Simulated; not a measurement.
## Barrier of one jump, Cu in AlAs

These are results of an electronic-structure code, DFT PBEsol, scalar-relativistic, plane waves, PAW, not measurements. (420 eV cutoff, 2×2×2 k-mesh, Gaussian smearing of 0.02 eV, no spin polarisation)

Host crystal, relaxed:

```yaml
crystal:
  lattice:
    - [0.00000, 2.83790, 2.83790]
    - [2.83790, 0.00000, 2.83790]
    - [2.83790, 2.83790, 0.00000]
  atoms:
    - { symbol: Al, position: [0.00000, 0.00000, 0.00000] }
    - { symbol: As, position: [0.75000, 0.75000, 0.75000] }
```

In a supercell of 16 host sites, interstitial Cu hops to an equivalent place, moving 1.08 Å between the relaxed ends. Climbing-image nudged elastic band at fixed cell with images 0 (start) to 6 (end), the path measured over all atoms, converged to 0.05 eV/Å; the order of the saddle wasn't checked, and the small cell leaves errors of about a tenth of an eV.

Supercell rows in host cell vectors: 0 -2 2; 0 0 2; -2 0 2. Cu was set at (0.500, 0.500, 0.500) of the host cell.

At the relaxed start Cu has 3 As at 2.42 Å, 3 Al at 2.56 Å, 1 As at 2.88 Å.

A cell with an odd number of electrons and no spin polarisation is a metal by construction and may be lower with spin.

Problem. What barrier does the band give, and what surrounds the atom at the top?

Solution. 0.02 eV at image 3, where Cu has 2 As at 2.44 Å, 1 As at 2.52 Å, 1 As at 2.53 Å, 1 Al at 2.66 Å, 2 Al at 2.86 Å, 2 Al at 2.87 Å, 1 Al at 3.10 Å.

Cost: 1 run of about 6.9 core-minutes, on Intel Xeon Platinum 8488C (Sapphire Rapids) (shared hosts).